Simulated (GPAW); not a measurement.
# BeSe (F-43m) in GPAW: a series of runs

The runs below take BeSe through RPA correlation energy, with PBE.

All numbers are computed with GPAW 26.7.0; they aren't measurements. Logs are shortened: lines on timing, memory, paths and dates and some standing lists are left out, and cuts for length are marked. The log counts tension as positive stress, the text compression.

### Step 1. Starting point

Symmetry: F-43m, No. 216, cubic system. The conventional cell has a = 5.070 Å, b = 5.070 Å, c = 5.070 Å, α = 90.00°, β = 90.00°, γ = 90.00°. Se (site symmetry -43m) is surrounded by 4 Be at 2.20 Å. Around Be (site symmetry -43m) lie 4 Se at 2.20 Å.

### Step 2. RPA correlation energy, PBE

run.py

```python
import numpy as np
from ase.io import read
from ase.units import Bohr, Ha
from gpaw import GPAW, PW
from gpaw.hybrids.energy import non_self_consistent_energy
from gpaw.xc.rpa import RPACorrelation

atoms = read('BeSe.cif')

for x in [0.94, 0.97, 1.0, 1.03, 1.06]:
    ecuts = np.array([160.0, 200.0, 250]) * x**(-2 / 3)  # the same plane waves at each volume
    a = atoms.copy()
    a.set_cell(atoms.cell * x**(1 / 3), scale_atoms=True)
    calc = GPAW(mode=PW(550),
                xc='PBE',
                kpts={'size': (4, 4, 4), 'gamma': True},
                occupations={'name': 'fermi-dirac', 'width': 0.001},
                nbands=11,
                convergence={'density': 1e-06},
                maxiter=150,
                txt=f'gs-{x:.2f}.txt')
    a.calc = calc
    dft = a.get_potential_energy(force_consistent=True)
    calc.write(f'gs-{x:.2f}.gpw')
    exx = non_self_consistent_energy(calc, 'EXX').sum()
    calc.diagonalize_full_hamiltonian(nbands=int(a.get_volume() / Bohr**3 * (ecuts[-1] / Ha)**1.5 * 2**0.5 / 3 / np.pi**2 * 1.15) + 30)
    calc.write(f'full-{x:.2f}.gpw', mode='all')
    ec = RPACorrelation(f'full-{x:.2f}.gpw', ecut=ecuts, nfrequencies=16, skip_gamma=False, txt=f'rpa-{x:.2f}.txt').calculate()
    slope, ec_inf = np.polyfit(ecuts**-1.5, ec, 1)
    print(f'V = {a.get_volume():.4f} A^3: DFT {dft:.5f}, EXX {exx:.5f}, correlation', *ec.round(5), f'extrapolated {ec_inf:.5f}, total {exx + ec_inf:.5f} eV', flush=True)
```

BeSe.cif

```cif
data_BeSe
_cell_length_a 3.58503138
_cell_length_b 3.58503138
_cell_length_c 3.58503138
_cell_angle_alpha 60.00000000
_cell_angle_beta 60.00000000
_cell_angle_gamma 60.00000000
_space_group_name_H-M_alt 'P1'
_space_group_name_Hall 'P 1'
_space_group_IT_number 1
loop_
_space_group_symop_operation_xyz
'x,y,z'
loop_
_atom_site_label
_atom_site_type_symbol
_atom_site_symmetry_multiplicity
_atom_site_Wyckoff_symbol
_atom_site_fract_x
_atom_site_fract_y
_atom_site_fract_z
_atom_site_occupancy
Se1 Se 1 a 0.7500000000 0.7500000000 0.7500000000 1
Be1 Be 1 a 0.0000000000 0.0000000000 0.0000000000 1
```

Potentials or basis: GPAW PAW data sets (gpaw-data 1.2.1), pw.

The run is started by

```console
$ OMP_NUM_THREADS=1 python run.py
```

What it wrote:

```text
Non-self-consistent RPA correlation energy

Atoms                          : BeSe
Ground state XC functional     : PBE
Valence electrons              : 8
Number of bands                : 366
Number of spins                : 1
Number of k-points             : 64
Number of irreducible k-points : 8
Number of irreducible q-points : 8

    q: [0.0000 0.0000 0.0000] - weight: 0.016
    q: [0.2500 0.2500 0.0000] - weight: 0.094
    q: [0.2500 0.2500 0.2500] - weight: 0.125
    q: [0.5000 0.2500 0.7500] - weight: 0.094
    q: [0.5000 0.2500 0.2500] - weight: 0.188
    q: [0.5000 0.5000 0.0000] - weight: 0.047
    q: [0.5000 0.5000 0.2500] - weight: 0.375
    q: [0.5000 0.5000 0.5000] - weight: 0.062

Analytical coupling constant integration

Frequencies
    Gauss-Legendre integration with 16 frequency points
    Transformed from [0,oo] to [0,1] using e^[-aw^(1/B)]
    Highest frequency point at 800.0 eV and B=2.0

    G-vector decomposition        : 1

Response function bands : Equal to number of plane waves
Plane wave cutoffs (eV) : 166.738 208.423 260.528
No Coulomb truncation

# 0
q = [0.000 0.000 0.000]
E_cut = 166 eV / Bands = 169:
E_c(q) = -13.549 eV
E_cut = 208 eV / Bands = 181:
E_c(q) = -13.596 eV
E_cut = 260 eV / Bands = 283:
E_c(q) = -13.839 eV

# 1
q = [0.250 0.250 0.000]
E_cut = 166 eV / Bands = 149:
E_c(q) = -10.809 eV
E_cut = 208 eV / Bands = 202:
E_c(q) = -11.033 eV
E_cut = 260 eV / Bands = 303:
E_c(q) = -11.237 eV

# 2
q = [0.250 0.250 0.250]
E_cut = 166 eV / Bands = 150:
E_c(q) = -10.914 eV
E_cut = 208 eV / Bands = 205:
E_c(q) = -11.138 eV
E_cut = 260 eV / Bands = 299:
E_c(q) = -11.328 eV

# 3
q = [0.500 0.250 0.750]
E_cut = 166 eV / Bands = 156:
E_c(q) = -10.071 eV
E_cut = 208 eV / Bands = 208:
E_c(q) = -10.274 eV
E_cut = 260 eV / Bands = 280:
E_c(q) = -10.428 eV

# 4
q = [0.500 0.250 0.250]
E_cut = 166 eV / Bands = 144:
E_c(q) = -10.269 eV
E_cut = 208 eV / Bands = 210:
E_c(q) = -10.546 eV
E_cut = 260 eV / Bands = 295:
E_c(q) = -10.716 eV

# 5
q = [0.500 0.500 0.000]
E_cut = 166 eV / Bands = 150:
E_c(q) = -10.004 eV
E_cut = 208 eV / Bands = 222:
E_c(q) = -10.281 eV
E_cut = 260 eV / Bands = 302:
E_c(q) = -10.426 eV

# 6
q = [0.500 0.500 0.250]
E_cut = 166 eV / Bands = 149:
E_c(q) = -10.135 eV
E_cut = 208 eV / Bands = 211:
E_c(q) = -10.387 eV
E_cut = 260 eV / Bands = 294:
E_c(q) = -10.552 eV

# 7
q = [0.500 0.500 0.500]
E_cut = 166 eV / Bands = 156:
E_c(q) = -10.167 eV
E_cut = 208 eV / Bands = 210:
E_c(q) = -10.371 eV
E_cut = 260 eV / Bands = 272:
E_c(q) = -10.509 eV

==========================================================

Total correlation energy:
   167:   -10.3638 eV
   208:   -10.6047 eV
   261:   -10.7751 eV

Extrapolated energies:
   167 - 208:  -11.211 eV
   208 - 261:  -11.204 eV
```

It took 8.1 min on 1 thread of Intel Xeon Platinum 8259CL at 2.50GHz (Skylake/Cascade Lake), shared host; peak memory 0.48 GiB.

What came out:

| Quantity | Value |
| --- | --- |
| Equilibrium volume | 17.28 Å³/atom (rough: see the caveat) |
| Bulk modulus | 84 GPa (rough) |

Energy against volume, from the lowest point:
```tsv
volume (Å³/atom)	energy (meV/atom)
15.313	70.04
15.802	37.84
16.291	16.15
16.779	4.04
17.268	0.00
```

Caveat: the k mesh is coarse (spacing up to 0.54 Å⁻¹), so the values aren't converged; the minimum lies near or beyond the end of the volumes run; the long-wavelength limit can be off by a per cent or two; the response cutoff is short for absolute correlation energies.

### Step 3. RPA correlation energy, PBE

run.py: that of step 2 with these lines changed.

```diff
@@ -9,4 +9,4 @@
 
-for x in [0.94, 0.97, 1.0, 1.03, 1.06]:
-    ecuts = np.array([160.0, 200.0, 250]) * x**(-2 / 3)  # the same plane waves at each volume
+for x in [1.0]:
+    ecuts = np.array([128.0, 160.0, 200])
     a = atoms.copy()
```

BeSe.cif is that of step 2.

Potentials or basis: GPAW PAW data sets (gpaw-data 1.2.1), pw.

The run is started by

```console
$ OMP_NUM_THREADS=1 python run.py
```

What it wrote:

```text
Using integrator: PointIntegrator
FrequencyDescriptor(from 0.000+0.001j to 0.000+800.000j eV, 16 points)
Nonperiodic BCs:  [False False False]
Using integrator: PointIntegrator
FrequencyDescriptor(from 0.000+0.001j to 0.000+800.000j eV, 16 points)
Nonperiodic BCs:  [False False False]
Integrating chi0 body.

Symmetries of q_c:
    Direct symmetries (Uq -> q): 24
    Indirect symmetries (TUq -> q): 24
In total 48 allowed symmetries.

  ( 1  0  0)  ( 1  0  0)  ( 1  0 -1)  ( 1  0 -1)  ( 1 -1  0)  ( 1 -1  0)
  ( 0  1  0)  ( 0  0  1)  ( 0  1 -1)  ( 0  0 -1)  ( 0 -1  1)  ( 0 -1  0)
  ( 0  0  1)  ( 0  1  0)  ( 0  0 -1)  ( 0  1 -1)  ( 0 -1  0)  ( 0 -1  1)

  ( 0  1  0)  ( 0  1  0)  ( 0  1 -1)  ( 0  1 -1)  ( 0  0  1)  ( 0  0  1)
  ( 1  0  0)  ( 0  0  1)  ( 1  0 -1)  ( 0  0 -1)  ( 1  0  0)  ( 0  1  0)
  ( 0  0  1)  ( 1  0  0)  ( 0  0 -1)  ( 1  0 -1)  ( 0  1  0)  ( 1  0  0)

  ( 0  0 -1)  ( 0  0 -1)  ( 0 -1  1)  ( 0 -1  1)  ( 0 -1  0)  ( 0 -1  0)
  ( 1  0 -1)  ( 0  1 -1)  ( 1 -1  0)  ( 0 -1  0)  ( 1 -1  0)  ( 0 -1  1)
  ( 0  1 -1)  ( 1  0 -1)  ( 0 -1  0)  ( 1 -1  0)  ( 0 -1  1)  ( 1 -1  0)

  (-1  1  0)  (-1  1  0)  (-1  0  1)  (-1  0  1)  (-1  0  0)  (-1  0  0)
  (-1  0  1)  (-1  0  0)  (-1  1  0)  (-1  0  0)  (-1  1  0)  (-1  0  1)
  (-1  0  0)  (-1  0  1)  (-1  0  0)  (-1  1  0)  (-1  0  1)  (-1  1  0)

  (-1  0  0)  (-1  0  0)  (-1  0  1)  (-1  0  1)  (-1  1  0)  (-1  1  0)
  ( 0 -1  0)  ( 0  0 -1)  ( 0 -1  1)  ( 0  0  1)  ( 0  1 -1)  ( 0  1  0)
  ( 0  0 -1)  ( 0 -1  0)  ( 0  0  1)  ( 0 -1  1)  ( 0  1  0)  ( 0  1 -1)

  ( 0 -1  0)  ( 0 -1  0)  ( 0 -1  1)  ( 0 -1  1)  ( 0  0 -1)  ( 0  0 -1)
  (-1  0  0)  ( 0  0 -1)  (-1  0  1)  ( 0  0  1)  (-1  0  0)  ( 0 -1  0)
  ( 0  0 -1)  (-1  0  0)  ( 0  0  1)  (-1  0  1)  ( 0 -1  0)  (-1  0  0)

  ( 0  0  1)  ( 0  0  1)  ( 0  1 -1)  ( 0  1 -1)  ( 0  1  0)  ( 0  1  0)
  (-1  0  1)  ( 0 -1  1)  (-1  1  0)  ( 0  1  0)  (-1  1  0)  ( 0  1 -1)
  ( 0 -1  1)  (-1  0  1)  ( 0  1  0)  (-1  1  0)  ( 0  1 -1)  (-1  1  0)

  ( 1 -1  0)  ( 1 -1  0)  ( 1  0 -1)  ( 1  0 -1)  ( 1  0  0)  ( 1  0  0)
  ( 1  0 -1)  ( 1  0  0)  ( 1 -1  0)  ( 1  0  0)  ( 1 -1  0)  ( 1  0 -1)
  ( 1  0  0)  ( 1  0 -1)  ( 1  0  0)  ( 1 -1  0)  ( 1  0 -1)  ( 1 -1  0)

8 groups of equivalent kpoints. 87.5% reduction.

Integral kind: hermitian response function
Integrating chi0 head and wings.

Symmetries of q_c:
    Direct symmetries (Uq -> q): 24
    Indirect symmetries (TUq -> q): 24
In total 48 allowed symmetries.

  ( 1  0  0)  ( 1  0  0)  ( 1  0 -1)  ( 1  0 -1)  ( 1 -1  0)  ( 1 -1  0)
  ( 0  1  0)  ( 0  0  1)  ( 0  1 -1)  ( 0  0 -1)  ( 0 -1  1)  ( 0 -1  0)
  ( 0  0  1)  ( 0  1  0)  ( 0  0 -1)  ( 0  1 -1)  ( 0 -1  0)  ( 0 -1  1)

  ( 0  1  0)  ( 0  1  0)  ( 0  1 -1)  ( 0  1 -1)  ( 0  0  1)  ( 0  0  1)
  ( 1  0  0)  ( 0  0  1)  ( 1  0 -1)  ( 0  0 -1)  ( 1  0  0)  ( 0  1  0)
  ( 0  0  1)  ( 1  0  0)  ( 0  0 -1)  ( 1  0 -1)  ( 0  1  0)  ( 1  0  0)

  ( 0  0 -1)  ( 0  0 -1)  ( 0 -1  1)  ( 0 -1  1)  ( 0 -1  0)  ( 0 -1  0)
  ( 1  0 -1)  ( 0  1 -1)  ( 1 -1  0)  ( 0 -1  0)  ( 1 -1  0)  ( 0 -1  1)
  ( 0  1 -1)  ( 1  0 -1)  ( 0 -1  0)  ( 1 -1  0)  ( 0 -1  1)  ( 1 -1  0)

  (-1  1  0)  (-1  1  0)  (-1  0  1)  (-1  0  1)  (-1  0  0)  (-1  0  0)
  (-1  0  1)  (-1  0  0)  (-1  1  0)  (-1  0  0)  (-1  1  0)  (-1  0  1)
  (-1  0  0)  (-1  0  1)  (-1  0  0)  (-1  1  0)  (-1  0  1)  (-1  1  0)

  (-1  0  0)  (-1  0  0)  (-1  0  1)  (-1  0  1)  (-1  1  0)  (-1  1  0)
  ( 0 -1  0)  ( 0  0 -1)  ( 0 -1  1)  ( 0  0  1)  ( 0  1 -1)  ( 0  1  0)
  ( 0  0 -1)  ( 0 -1  0)  ( 0  0  1)  ( 0 -1  1)  ( 0  1  0)  ( 0  1 -1)

  ( 0 -1  0)  ( 0 -1  0)  ( 0 -1  1)  ( 0 -1  1)  ( 0  0 -1)  ( 0  0 -1)
  (-1  0  0)  ( 0  0 -1)  (-1  0  1)  ( 0  0  1)  (-1  0  0)  ( 0 -1  0)
  ( 0  0 -1)  (-1  0  0)  ( 0  0  1)  (-1  0  1)  ( 0 -1  0)  (-1  0  0)
[... 487 lines left out ...]
  ( 1  0  0)  ( 1  0  0)  ( 0  1  0)  ( 0  1  0)  ( 0  0  1)  ( 0  0  1)
  ( 0  1  0)  ( 0  0  1)  ( 1  0  0)  ( 0  0  1)  ( 1  0  0)  ( 0  1  0)
  ( 0  0  1)  ( 0  1  0)  ( 0  0  1)  ( 1  0  0)  ( 0  1  0)  ( 1  0  0)

  (-1  0  0)  (-1  0  0)  ( 0 -1  0)  ( 0 -1  0)  ( 0  0 -1)  ( 0  0 -1)
  ( 0 -1  0)  ( 0  0 -1)  (-1  0  0)  ( 0  0 -1)  (-1  0  0)  ( 0 -1  0)
  ( 0  0 -1)  ( 0 -1  0)  ( 0  0 -1)  (-1  0  0)  ( 0 -1  0)  (-1  0  0)

13 groups of equivalent kpoints. 79.6875% reduction.

Integral kind: hermitian response function
Integrating chi0 body.

Symmetries of q_c:
    Direct symmetries (Uq -> q): 6
    Indirect symmetries (TUq -> q): 6
In total 12 allowed symmetries.

  ( 1  0  0)  ( 1  0  0)  ( 0  1  0)  ( 0  1  0)  ( 0  0  1)  ( 0  0  1)
  ( 0  1  0)  ( 0  0  1)  ( 1  0  0)  ( 0  0  1)  ( 1  0  0)  ( 0  1  0)
  ( 0  0  1)  ( 0  1  0)  ( 0  0  1)  ( 1  0  0)  ( 0  1  0)  ( 1  0  0)

  (-1  0  0)  (-1  0  0)  ( 0 -1  0)  ( 0 -1  0)  ( 0  0 -1)  ( 0  0 -1)
  ( 0 -1  0)  ( 0  0 -1)  (-1  0  0)  ( 0  0 -1)  (-1  0  0)  ( 0 -1  0)
  ( 0  0 -1)  ( 0 -1  0)  ( 0  0 -1)  (-1  0  0)  ( 0 -1  0)  (-1  0  0)

13 groups of equivalent kpoints. 79.6875% reduction.

Integral kind: hermitian response function
Integrating chi0 body.

Symmetries of q_c:
    Direct symmetries (Uq -> q): 6
    Indirect symmetries (TUq -> q): 6
In total 12 allowed symmetries.

  ( 1  0  0)  ( 1  0  0)  ( 0  1  0)  ( 0  1  0)  ( 0  0  1)  ( 0  0  1)
  ( 0  1  0)  ( 0  0  1)  ( 1  0  0)  ( 0  0  1)  ( 1  0  0)  ( 0  1  0)
  ( 0  0  1)  ( 0  1  0)  ( 0  0  1)  ( 1  0  0)  ( 0  1  0)  ( 1  0  0)

  (-1  0  0)  (-1  0  0)  ( 0 -1  0)  ( 0 -1  0)  ( 0  0 -1)  ( 0  0 -1)
  ( 0 -1  0)  ( 0  0 -1)  (-1  0  0)  ( 0  0 -1)  (-1  0  0)  ( 0 -1  0)
  ( 0  0 -1)  ( 0 -1  0)  ( 0  0 -1)  (-1  0  0)  ( 0 -1  0)  (-1  0  0)

13 groups of equivalent kpoints. 79.6875% reduction.

Integral kind: hermitian response function
```

rpa-1.00.txt:

```text
Non-self-consistent RPA correlation energy

Atoms                          : BeSe
Ground state XC functional     : PBE
Valence electrons              : 8
Number of bands                : 270
Number of spins                : 1
Number of k-points             : 64
Number of irreducible k-points : 8
Number of irreducible q-points : 8

    q: [0.0000 0.0000 0.0000] - weight: 0.016
    q: [0.2500 0.2500 0.0000] - weight: 0.094
    q: [0.2500 0.2500 0.2500] - weight: 0.125
[... 83 lines left out ...]
q = [0.500 0.500 0.500]
E_cut = 128 eV / Bands = 108:
E_c(q) = -9.713 eV
E_cut = 160 eV / Bands = 156:
E_c(q) = -10.096 eV
E_cut = 200 eV / Bands = 210:
E_c(q) = -10.307 eV

==========================================================

Total correlation energy:
   128:   -9.9238 eV
   160:   -10.2766 eV
   200:   -10.5255 eV

Extrapolated energies:
   128 - 160:  -11.164 eV
   160 - 200:  -11.152 eV
```

Wall time 60 s (1 thread of Intel Xeon Platinum 8259CL at 2.50GHz (Skylake/Cascade Lake), shared host); peak memory 0.27 GiB.

These settings aren't checked as converged: the numbers below hold their error.

What came out:

```yaml
Free_energy: -8.6783 eV
Band_gap_on_the_k_mesh_mean-field_level: 2.51 eV, indirect (least direct gap 4.70 eV)
RPA_total_energy_per_cell: 22.093 eV
```

Caveat: the k mesh is coarse (spacing up to 0.54 Å⁻¹), so the values aren't converged; the long-wavelength limit can be off by a per cent or two; the response cutoff is short for absolute correlation energies.
